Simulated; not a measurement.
# An input for MoS₂

System: MoS₂, an experimental structure (space group P6_3/mmc); the cell holds 6 atoms. Source: COD entry 1011286; it may be a high-temperature, high-pressure or metastable form.

Theory: DFT, PBE, PAW, plane waves, scalar-relativistic in a development build ahead of 0.2.0.

```yaml
crystal:
  lattice:
    - [3.1400001, 0.0, 0.0]
    - [-1.57000005, 2.71931985, 0.0]
    - [0.0, 0.0, 12.53]
  atoms:
    - { symbol: Mo, position: [0.33333333, 0.66666667, 0.25] }
    - { symbol: Mo, position: [0.66666667, 0.33333333, 0.75] }
    - { symbol: S, position: [0.33333333, 0.66666667, 0.625] }
    - { symbol: S, position: [0.66666667, 0.33333333, 0.125] }
    - { symbol: S, position: [0.33333333, 0.66666667, 0.875] }
    - { symbol: S, position: [0.66666667, 0.33333333, 0.375] }
hamiltonian:
  xc: pbe
  pseudopotentials: { kind: paw }
basis:
  ecutwfc: 420
kpoints:
  mp_grid: { grid: [7, 7, 2] }
scf:
  occupations: { method: fermi_dirac, width: 0.05 }
  lower_state_search: "off"
  algorithm: density_mixing
  max_iter: 100
  mixing: { algorithm: broyden, ndim: 8, beta: 2.0 }
output:
  forces: true
  stress: true
```

Gaps of semilocal functionals run low against measured ones.

Launched as:
```sh
dft run input.yaml --threads 2 --pin off --max-ram 5120MiB --backend cpu --events-out ev --progress --plain --runs-dir out
```

Machine: 2 threads of Arm Neoverse V1 (shared host).

Question: Does the program run this input?

Answer: No, it refuses it: invalid value for `scf.mixing.beta`: must be finite and in (0, 1]; got 2

Question: What has to change?

Answer: The setting at fault is “Broyden, β 2.0, history 8”: with the default settings (MSR1 mixing, preconditioner Resta) the same cell converges in 8 iterations, with a gap of 1.11 eV on the k-mesh. Changes that cure it: β lowered to 0.5 (7 iterations).
